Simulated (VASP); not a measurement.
Write the native input for VASP 6.6.1 that does the following.

```yaml
Task: relaxation of cell and atoms
Functional: PBEsol
Dispersion: D3(BJ)
Potentials_or_basis: VASP PAW PBE potentials, release 64 (Te, Pd)
Cutoff: 350 eV
k_mesh: 9 × 9 × 6
Occupations: gaussian, width 0.02 eV
Spin: no spin polarisation
Further_INCAR_settings: ALGO = Normal; EDIFF = 1e-07; IBRION = 2; EDIFFG = -0.002; NSW = 80; ISIF = 3
```

The structure of Te2Pd lies in POSCAR:

```
Te2Pd                                   
1.0
    4.0043685645     -0.0000000000     -0.0000000000
   -2.0021842823      3.4678849007      0.0000000000
    0.0000000000      0.0000000000      4.8999975277
  Te              Pd            
     2     1
Direct
     0.3333333300000021    0.6666666699999979    0.2733654607859798
     0.6666666699999979    0.3333333300000021    0.7266345392140201
     0.0000000000000000    0.0000000000000000    0.0000000000000000
```

The input as run:

INCAR

```
PREC = Accurate
ENCUT = 350
EDIFF = 1E-7
ISMEAR = 0
SIGMA = 0.02
LREAL = False
LASPH = True
NELM = 60
ALGO = Normal
ISIF = 3
LWAVE = False
LCHARG = False
GGA = PS
IVDW = 12
IBRION = 2
NSW = 80
EDIFFG = -0.002
```

KPOINTS

```
regular mesh
0
Gamma
  9 9 6
```

Potentials or basis: VASP PAW PBE potentials, release 64 (Te, Pd).

Command:

```bash
$ cat potpaw_PBE.64/Te/POTCAR potpaw_PBE.64/Pd/POTCAR > POTCAR
$ mpirun -np 1 vasp_std > vasp.out
```

Results of the run:

```json
{
 "Relaxed volume": "22.68 Å³/atom",
 "Relaxed cell": "a = 4.004 Å, b = 4.004 Å, c = 4.899 Å, α = 90.00°, β = 90.00°, γ = 120.00°",
 "Space group after relaxing (to 0.05 Å)": "P-3m1 (No. 164)",
 "Energy gained by relaxing": "0.0 meV/atom",
 "Ionic steps": "2",
 "Pressure after relaxing": "0.0 GPa",
 "Band gap on the k mesh": "none (metal or under the smearing width)",
 "Dispersion energy per atom": "-0.536 eV"
}
```

Caveat: the PAW data sets were made with another functional, which shifts forces and pressure a little; pairwise dispersion overbinds metals, which lowers pressure and volume.

Run time: 16 s on 1 thread of Intel(R) Xeon(R) 6975P-C (Granite Rapids), on a shared host, peak memory 0.18 GiB.
